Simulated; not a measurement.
Runs of the program on Ga. Symmetry: I4/mmm, No. 139, tetragonal system. The conventional cell has a = 2.769 Å, b = 2.769 Å, c = 4.622 Å, α = 90.00°, β = 90.00°, γ = 90.00°. Ga (site symmetry 4/mmm) has 12 Ga at 2.77 to 3.03 Å as nearest neighbours. This isn't the form of Ga at room conditions, which is orthorhombic.

```csv
task,level,cutoff (eV),pressure (GPa),V0 of scaled cells (Å³/atom),B0 (GPa)
band structure,PBE,238,3.5,-,-
equation of state,PBEsol,-,-,(b),62
band structure,LDA,238,-2.4,-,-
band structure,PBEsol,238,-0.3,-,-
equation of state,r2SCAN,-,-,(a),62
```

Alike in all rows: potentials or basis all-electron LAPW, scalar-relativistic; no spin polarisation; cell as given; k mesh 13 × 13 × 13; smearing fermi-dirac 0.05 eV; basis error allowed 0.001 eV/atom.

Question: Estimate the missing entries.

Answer: (a) 17.78; (b) 17.64.

Caveats: the cell was scaled at fixed shape and fractional positions, which overstates the stiffness of a crystal with free parameters, most of all of layers and chains (some runs).

Time and hardware: 5 timed runs behind this needed 12 to 81 s of wall time each (median 12 s), on one thread of Arm Neoverse V2. For example: LDA band structure, 12 s; r2SCAN equation of state, 81 s. Each time covers all that its run computed. The hosts were shared with other jobs. The program was a development build.
